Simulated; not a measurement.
## Kick test of a cell of MgSe

It was relaxed at this level from a Materials Project cell.

The calculation used DFT PBE, scalar-relativistic, plane waves, PAW. Plane waves to 420 eV, a k mesh through Γ of 8×8×8 on the computed 2-atom cell and Gaussian smearing (0.02 eV); no spin polarisation.

The cell below (2 atoms, space group F-43m (No. 216)) is relaxed within its symmetry.

```
CELL_PARAMETERS angstrom
0.00000 2.99750 2.99750
2.99750 0.00000 2.99750
2.99750 2.99750 0.00000
ATOMIC_POSITIONS crystal
Mg 0.00000 0.00000 0.00000
Se 0.75000 0.75000 0.75000
```

For the test a repeat of it with 4 atoms (edges 4.24, 4.24, 7.34 Å) was strained at random (σ = 1.5 % a component), the atoms were moved at random (σ = 0.05 Å), and all was relaxed again on a coarse 6×6×6 mesh (in the run’s order of axes) with 0.10 eV smearing, with no symmetry imposed.

Question: Does it come back?

Answer: It returns, within 1 meV/atom of the unmoved cell on that mesh and with the same symmetry when read at 0.1 Å (Cm at 0.01 Å, so small strains and shifts remain). No instability shows in this cell; modes of other wave vectors, which need another repeat, aren't tested.

Wall time of the runs, where recorded: PBE single point (4 atoms), 4.6 s; PBE cell relaxation (2 runs, 2 to 4 atoms), 6.1 to 78 s each. They ran on one thread of AMD EPYC 9B14 (Zen 4). The times give a sense of scale, and aren't a controlled comparison. The hosts were shared, so the times are rough. The program was a development build.
